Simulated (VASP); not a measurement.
# CaSi2 (P-3m1) in VASP: electric field gradients with r2SCAN

Aim: the electric field gradients of CaSi2 with r2SCAN.

Program: VASP 6.6.1. These are calculated values, not measurements. Logs are shortened: lines on timing, memory, paths and dates and some standing lists are left out, and cuts for length are marked.

### 1 Starting point

The structure is trigonal, space group P-3m1 (No. 164). Conventional cell: a = 3.884 Å, b = 3.884 Å, c = 4.918 Å, α = 90.00°, β = 90.00°, γ = 120.00°. Ca (site symmetry -3m) has 6 Si at 3.03 Å as nearest neighbours. Around Si (site symmetry 3m) lie 3 Si at 2.39 Å.

Measurements of this composition are mostly on another form, of space group No. 166.

### 2 Electric field gradients, r2SCAN

The input, POSCAR:

```
CaSi2
1.0
    3.8843915937      0.0000000000      0.0000000000
   -1.9421957969      3.3639817984      0.0000000000
    0.0000000000      0.0000000000      4.9177254600
Ca Si
1 2
Direct
    0.0000000000      0.0000000000      0.0000000000
    0.6666666667      0.3333333333      0.5843724100
    0.3333333333      0.6666666667      0.4156275900
```

The input, INCAR.step1:

```
SYSTEM = CaSi2
  PREC = Accurate
  ENCUT = 520
  ISMEAR = -1
  SIGMA = 0.03
  LREAL = .False.
  LASPH = .True.
  NELM = 100
  NBANDS = 16
  GGA = PE
  ALGO = Normal
  EDIFF = 1E-4
  LWAVE = .True.
  LCHARG = .False.
```

The input, INCAR.step2:

```
SYSTEM = CaSi2
  PREC = Accurate
  ENCUT = 520
  EDIFF = 1E-8
  ISMEAR = -1
  SIGMA = 0.03
  LREAL = .False.
  LASPH = .True.
  NELM = 100
  ALGO = Normal
  ISIF = 2
  LWAVE = .False.
  LCHARG = .False.
  METAGGA = R2SCAN
  LMIXTAU = .True.
  LEFG = .True.
  NBANDS = 16
  ISTART = 1
```

The input, KPOINTS:

```
Automatic mesh
0
Gamma
  11 11 8
  0 0 0
```

Potentials or basis: VASP PAW PBE potentials, release 64 (Ca_sv, Si).

Command:

```sh
> cat potpaw_PBE.64/Ca_sv/POTCAR potpaw_PBE.64/Si/POTCAR > POTCAR
> cp INCAR.step1 INCAR
> mpirun -np 1 vasp_std > vasp.out
> cp INCAR.step2 INCAR
> mpirun -np 1 vasp_std > vasp.out
```

OUTCAR:

```text
SYSTEM = CaSi2
   PREC = Accurate
   ENCUT = 520
   EDIFF = 1E-8
   ISMEAR = -1
   LREAL = .False.
   LASPH = .True.
   NELM = 100
   ISIF = 2
   METAGGA = R2SCAN
   ISTART = 1

 ion  position               nearest neighbor table
   1  0.000  0.000  0.000-   2 3.03   3 3.03   2 3.03   3 3.03   2 3.03   3 3.03
   2  0.667  0.333  0.584-   3 2.39   3 2.39   3 2.39   1 3.03   1 3.03   1 3.03
   3  0.333  0.667  0.416-   2 2.39   2 2.39   2 2.39   1 3.03   1 3.03   1 3.03

  LATTYP: Found a hexagonal cell.
 ALAT       =     3.8843915937
 C/A-ratio  =     1.2660220633

  Lattice vectors:

 A1 = (   3.8843915937,   0.0000000000,   0.0000000000)
 A2 = (  -1.9421957969,   3.3639817984,   0.0000000000)
 A3 = (   0.0000000000,   0.0000000000,   4.9177254600)

Analysis of symmetry for initial positions (statically):
=====================================================================
 Subroutine PRICEL returns:
 Original cell was already a primitive cell.

 Routine SETGRP: Setting up the symmetry group for a
 hexagonal supercell.

 Subroutine GETGRP returns: Found 12 space group operations
 (whereof 12 operations were pure point group operations)
 out of a pool of 24 trial point group operations.

The static configuration has the point symmetry D_3d.

Analysis of symmetry for dynamics (positions and initial velocities):
=====================================================================
 Subroutine PRICEL returns:
 Original cell was already a primitive cell.

 Routine SETGRP: Setting up the symmetry group for a
 hexagonal supercell.

 Subroutine GETGRP returns: Found 12 space group operations
 (whereof 12 operations were pure point group operations)
 out of a pool of 24 trial point group operations.

The dynamic configuration has the point symmetry D_3d.

 Subroutine INISYM returns: Found 12 space group operations
 (whereof 12 operations are pure point group operations),
 and found     1 'primitive' translations

----------------------------------------------------------------------------------------

                                     Primitive cell

  volume of cell :      64.2600

  direct lattice vectors                    reciprocal lattice vectors
     3.884391594  0.000000000  0.000000000     0.257440574  0.148633384  0.000000000
    -1.942195797  3.363981798  0.000000000     0.000000000  0.297266769  0.000000000
     0.000000000  0.000000000  4.917725460     0.000000000  0.000000000  0.203346040

  length of vectors
     3.884391594  3.884391594  4.917725460     0.297266769  0.297266769  0.203346040

  position of ions in fractional coordinates (direct lattice)
     0.000000000  0.000000000  0.000000000
     0.666666667  0.333333333  0.584372410
     0.333333333  0.666666667  0.415627590

  ion indices of the primitive-cell ions
   primitive index   ion index
                 1           1
                 2           2
                 3           3

----------------------------------------------------------------------------------------

 KPOINTS: Automatic mesh

Automatic generation of k-mesh.
 Grid dimensions read from file:
 generate k-points for:   11   11    8

 Generating k-lattice:

  Cartesian coordinates                     Fractional coordinates (reciprocal lattice)
     0.023403689  0.013512126  0.000000000     0.090909091 -0.000000000  0.000000000
     0.000000000  0.027024252  0.000000000     0.000000000  0.090909091  0.000000000
     0.000000000  0.000000000  0.025418255     0.000000000  0.000000000  0.125000000

  Length of vectors
     0.027024252  0.027024252  0.025418255

  Shift w.r.t. Gamma in fractional coordinates (k-lattice)
     0.000000000  0.000000000  0.000000000

 Subroutine IBZKPT returns following result:
 ===========================================

 Found    110 irreducible k-points:

 Following reciprocal coordinates:
            Coordinates               Weight
  0.000000  0.000000  0.000000      1.000000
  0.090909 -0.000000  0.000000      6.000000
  0.181818  0.000000  0.000000      6.000000
  0.272727  0.000000  0.000000      6.000000
  0.363636  0.000000  0.000000      6.000000
  0.454545  0.000000  0.000000      6.000000
[... 16 lines left out ...]
  0.000000  0.272727  0.125000      6.000000
  0.363636  0.000000  0.125000      6.000000
 [... further k-points ...]
   k-points           NKPTS =    110   k-points in BZ     NKDIM =    110   number of bands    NBANDS=     16
   number of dos      NEDOS =    301   number of ions     NIONS =      3
   total plane-waves  NPLWV =  36000
   dimension x,y,z NGX =    30 NGY =   30 NGZ =   40
   dimension x,y,z NGXF=    60 NGYF=   60 NGZF=   80
   ions per type =               1   2
   NGX,Y,Z   is equivalent  to a cutoff of  12.84, 12.84, 13.52 a.u.
   NGXF,Y,Z  is equivalent  to a cutoff of  25.68, 25.68, 27.04 a.u.
 SYSTEM =  CaSi2
   PREC   = accura    normal or accurate (medium, high low for compatibility)
   ISTART =      1    job   : 0-new  1-cont  2-samecut
   ICHARG =      0    charge: 1-file 2-atom 10-const
   ISPIN  =      1    spin polarized calculation?
   LNONCOLLINEAR =      F non collinear calculations
   LSORBIT =      F    spin-orbit coupling
   LASPH  =      T    aspherical Exc in radial PAW
   ENCUT  =  520.0 eV  38.22 Ry    6.18 a.u.   7.22  7.22  9.14*2*pi/ulx,y,z
   NELM   =    100;   NELMIN=  2; NELMDL=  0     # of ELM steps
   EDIFF  = 0.1E-07   stopping-criterion for ELM
   LREAL  =      F    real-space projection
   EDIFFG = 0.1E-06   stopping-criterion for IOM
   NSW    =      0    number of steps for IOM
   IBRION =     -1    ionic relax: 0-MD 1-quasi-New 2-CG
   NFREE  =      0    steps in history (QN), initial steepest desc. (CG)
   ISIF   =      2    stress and relaxation
   ISYM   =      2    0-nonsym 1-usesym 2-fastsym
   POTIM  = 0.5000    time-step for ionic-motion
   TEBEG  =    0.0;   TEEND  =   0.0 temperature during run
   PSTRESS=    0.0 pullay stress
   NELECT =      18.0000    total number of electrons
   NUPDOWN=      -1.0000    fix difference up-down
   EMIN   =  10.00;   EMAX   =-10.00  energy-range for DOS
   EFERMI =   0.00;   METHOD = LEGACY
   ISMEAR =    -1;   SIGMA  =   0.03  broadening in eV -4-tet -1-fermi 0-gaus
   EFERMI_NEDOS =   21; number of points for ismear=-14 and -15
   IALGO  =     38    algorithm
   IMIX   =      4    mixing-type and parameters
     AMIX     =   0.40;   BMIX     =  1.00
     AMIX_MAG =   1.60;   BMIX_MAG =  1.00
  volume/ion in A,a.u.               =      21.42       144.55
  Fermi-wavevector in a.u.,A,eV,Ry     =   1.071154  2.024188 15.610937  1.147371
  Thomas-Fermi vector in A             =   2.206886
   LORBIT       =      0    0 simple, 1 ext, 2 COOP (PROOUT), +10 PAW based schemes
   METAGGA = R2SCAN    functional components
   LHFCALC =     F    Hartree Fock is set to
   AEXX    =    0.0000 exact exchange contribution
   IVDW    =     0    specifies the selected vdW correction
   LEPSILON=     F    determine dielectric tensor
   LRPA    =     F    only Hartree local field effects (RPA)
 non-spin polarized calculation
  energy-cutoff  :      520.00
  volume of cell :       64.26
 maximum number of plane-waves:      1765
 NGX is ok and might be reduce to    30
   NGX = 15   NGY = 15   NGZ = 19

 number of electron      17.9999999 magnetization

 Free energy of the ion-electron system (eV)
  ---------------------------------------------------
  ext. energy  EPLUGINS =         0.00000000
  ---------------------------------------------------
  free energy    TOTEN  =       -25.80642765 eV

  energy without entropy =      -25.80512097  energy(sigma->0) =      -25.80577431

 E-fermi :   6.0534     XC(G=0): -10.0479

 val. band max:        6.0414408184   @ k =   0.3636   0.0000   0.2500
 cond. band min:       6.0785914261   @ k =   0.1818   0.0000   0.3750
 fundamental gap:      0.0371506077
 Fermi energy:         6.0533605077

 k-point     1 :       0.0000    0.0000    0.0000
  band No.  band energies     occupation
      1     -37.1578      2.00000
      2     -17.4013      2.00000
      3     -17.2279      2.00000
      4     -17.2279      2.00000
      5      -6.3735      2.00000
      6       1.5216      2.00000
[... 433 lines left out ...]
      3     -17.3402      2.00000
      4     -17.2534      2.00000
      5      -4.7189      2.00000
      6      -1.1569      2.00000
[... 8 lines left out ...]
     15      10.7229      0.00000
     16      12.6142      0.00000

 [... further k-points ...]

------------------------ aborting loop because EDIFF is reached ----------------------------------------

  FORCE on cell =-STRESS in cart. coord.  units (eV):
  Direction    XX          YY          ZZ          XY          YZ          ZX
  --------------------------------------------------------------------------------------
  -------------------------------------------------------------------------------------
  Total       -0.0239387     -0.0239387      0.0739516      0.0000000     -0.0000000      0.0000000
  in kB       -0.5968569     -0.5968569      1.8438146      0.0000000     -0.0000000      0.0000000
  external PRESSURE =       0.2167002 kB  Pullay stress =       0.0000000 kB

 VOLUME and BASIS-vectors are now :
 -----------------------------------------------------------------------------
  energy-cutoff  :      520.00
  volume of cell :       64.26
      direct lattice vectors                 reciprocal lattice vectors
     3.884391594  0.000000000  0.000000000     0.257440574  0.148633384  0.000000000
    -1.942195797  3.363981798  0.000000000     0.000000000  0.297266769  0.000000000
     0.000000000  0.000000000  4.917725460     0.000000000  0.000000000  0.203346040

 POSITION                                       TOTAL-FORCE (eV/Angst)
 -----------------------------------------------------------------------------------
      0.00000      0.00000      0.00000         0.000000      0.000000      0.000000
      1.94220      1.12133      2.87378        -0.000000      0.000000      0.001058
     -0.00000      2.24265      2.04394         0.000000     -0.000000     -0.001058
 -----------------------------------------------------------------------------------
    total drift:                                0.000000     -0.000000     -0.000000

  FREE ENERGIE OF THE ION-ELECTRON SYSTEM (eV)
  ---------------------------------------------------
  free  energy   TOTEN  =       -25.8064276466 eV

  energy  without entropy=      -25.8051209659  energy(sigma->0) =      -25.80577431

 Electric field gradients (V/A^2)
---------------------------------------------------------------------
 ion       V_xx      V_yy      V_zz      V_xy      V_xz      V_yz
---------------------------------------------------------------------
   1      -6.002    -6.002    12.004     0.001    -0.000     0.000
   2       9.872     9.872   -19.745    -0.000    -0.000     0.000
   3       9.872     9.872   -19.745    -0.000    -0.000     0.000
---------------------------------------------------------------------

 Electric field gradients after diagonalization (V/A^2)
 (convention: |V_zz| > |V_xx| > |V_yy|)
----------------------------------------------------------------------
 ion       V_xx      V_yy      V_zz     asymmetry (V_yy - V_xx)/ V_zz
----------------------------------------------------------------------
   1      -6.003    -6.001    12.004       0.000
   2       9.872     9.872   -19.745       0.000
   3       9.872     9.872   -19.745       0.000
----------------------------------------------------------------------

           NMR quadrupolar parameters

 Cq : quadrupolar parameter    Cq=e*Q*V_zz/h
 eta: asymmetry parameters     (V_yy - V_xx)/ V_zz
 Q  : nuclear electric quadrupole moment in mb (millibarn)
----------------------------------------------------------------------
 ion       Cq(MHz)       eta       Q (mb)
----------------------------------------------------------------------
   1       0.029       0.000       1.000
   2      -0.048       0.000       1.000
   3      -0.048       0.000       1.000
----------------------------------------------------------------------
```

It took 6.6 min on 1 thread of Intel Xeon Platinum 8488C (Sapphire Rapids), shared host; peak memory 0.27 GiB.

Results:

```yaml
Free_energy: -25.8064 eV
Pressure: 0.0 GPa
Band_gap_on_the_k_mesh: none (metal or under the smearing width)
```

Stress tensor (GPa, compression positive):
```
-0.06  0.00  0.00
 0.00 -0.06  0.00
 0.00  0.00  0.18
```

Electric field gradients, principal values (V/Å²):
| atom | Vxx | Vyy | Vzz |
| --- | --- | --- | --- |
| 1 Ca | -6.001 | -6.003 | 12.004 |
| 2 Si | 9.872 | 9.872 | -19.745 |
| 3 Si | 9.872 | 9.872 | -19.745 |

Caveat: the PAW data sets were made with another functional, which shifts forces and pressure a little.
